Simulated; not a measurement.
Input and command of a calculation (plane waves; scalar-relativistic PAW potentials unless the input names others):

```yaml
crystal:
  lattice:
    - [3.9744, 0.0, 0.0]
    - [0.0, 3.9744, 0.0]
    - [0.0, 0.0, 4.7709]
  atoms:
    - { symbol: Pb, position: [0.0, 0.5, 0.2351] }
    - { symbol: Pb, position: [0.5, 0.0, 0.7649] }
    - { symbol: O, position: [0.0, 0.0, 0.0] }
    - { symbol: O, position: [0.5, 0.5, 0.0] }
basis:
  ecutwfc: 420
kpoints:
  mp_grid: { grid: [8, 8, 6] }
hamiltonian:
  xc: pbe
  dispersion: d3bj
scf:
  occupations: { method: fixed }
  max_iter: 80
output:
  forces: true
  eigenvalues: true
  stress: true
```

```bash
dft run input.yaml --threads 1 --pin off --max-ram 1228MiB --backend cpu --events-out ev --progress --plain --runs-dir out
```

Abridged log:
```
Basis set: ecut = 420 eV, 1503 PW (Γ), exchange–correlation on 54×54×64 points (8 copies of the dense FFT grid, shifted against one another)
Bands: 24, of which v1, the nominal top of the filled ones, is band 20 counted from 1 (19 counted from 0)
Symmetry: 16 space group operations
k-points: 60 of 384
SCF iter   1: F=—  HF=-24947.884828 eV  |F-HF|=—  |Δ(HF+E_count)|=         —  Δρ=1.73e-3  dr2=1.61e-3  ethr=1.77e-3  ⟨swp⟩=5.0  Hψ=5490  notcnv=0  defer=110
SCF iter   2: F=—  HF=-24947.886095 eV  |F-HF|=—  |Δ(HF+E_count)|=   1.27e-3  Δρ=8.75e-4  dr2=2.69e-4  ethr=4.03e-6  ⟨swp⟩=2.8  Hψ=3396  notcnv=0  defer=119
SCF iter   3: F=—  HF=-24947.886267 eV  |F-HF|=—  |Δ(HF+E_count)|=   1.73e-4  Δρ=2.82e-4  dr2=3.74e-5  ethr=6.72e-7  ⟨swp⟩=2.0  Hψ=2506  notcnv=0  defer=117
SCF iter   4: F=—  HF=-24947.886266 eV  |F-HF|=—  |Δ(HF+E_count)|=   1.46e-6  Δρ=1.56e-4  dr2=1.65e-5  ethr=9.35e-8  ⟨swp⟩=2.1  Hψ=2484  notcnv=0  defer=114
SCF iter   5: F=—  HF=-24947.886265 eV  |F-HF|=—  |Δ(HF+E_count)|=   8.37e-7  Δρ=3.50e-5  dr2=1.08e-6  ethr=4.13e-8  ⟨swp⟩=2.0  Hψ=1801  notcnv=0  defer=113
SCF iter   6: F=-24947.886266 eV  HF=-24947.886266 eV  |F-HF|=4.00e-8  |Δ(HF+E_count)|=   5.50e-7  Δρ=5.97e-6  dr2=3.87e-8  ethr=2.50e-10  ⟨swp⟩=8.4  Hψ=8889  notcnv=0
SCF 1 converged in 6 iterations: F = -24947.886266 eV  dr2 = 3.87e-8
SCF converged after 6 iterations
Free energy (F): -24947.886266 eV
Harris-Foulkes:  -24947.886266 eV  (|F-HF|=4.00e-8)
Internal energy: -24947.886266 eV  (E = F + TS)
E sigma→0 (E₀):  -24947.886266 eV
Fermi energy:    9.287977 eV
  E_disp       = -1.007160  (pairwise vdW)
--- Forces (eV/Å), atoms counted from 1 ---
  atom   1  Pb     0.00000000     0.00000000     1.34830054
  atom   2  Pb     0.00000000     0.00000000    -1.34830054
  atom   3  O      0.00000000     0.00000000     0.00000000
  atom   4  O      0.00000000     0.00000000     0.00000000
--- Stress (GPa, compression-positive) ---
        7.364693       0.000000       0.000000
        0.000000       7.364693       0.000000
        0.000000       0.000000       7.261832
  P = ⅓ Tr σ = 7.3304 GPa (73.304 kbar)
```

One setting here is unusual or wrong in general: fixed occupations typed without regard to the gap (scf.occupations: {"method": "gaussian", "width": 0.05} → {"method": "fixed"}). For this cell it did little harm to the result: the run converged in 6 SCF iterations (reference: 6) with an energy at zero smearing within 0.01 meV/atom of the reference's, pressure 7.33 GPa, largest force 1.348 eV/Å, gap on the mesh 1.28 eV. A reference run from the same start on usual settings converged with pressure 7.33 GPa, largest force 1.348 eV/Å, gap on the mesh 1.28 eV.

Cost: 3 timed runs behind this (inputs of 4 atoms) needed 4.3 to 5.8 s of wall time each, on one thread (processor not recorded). The program was a development build.
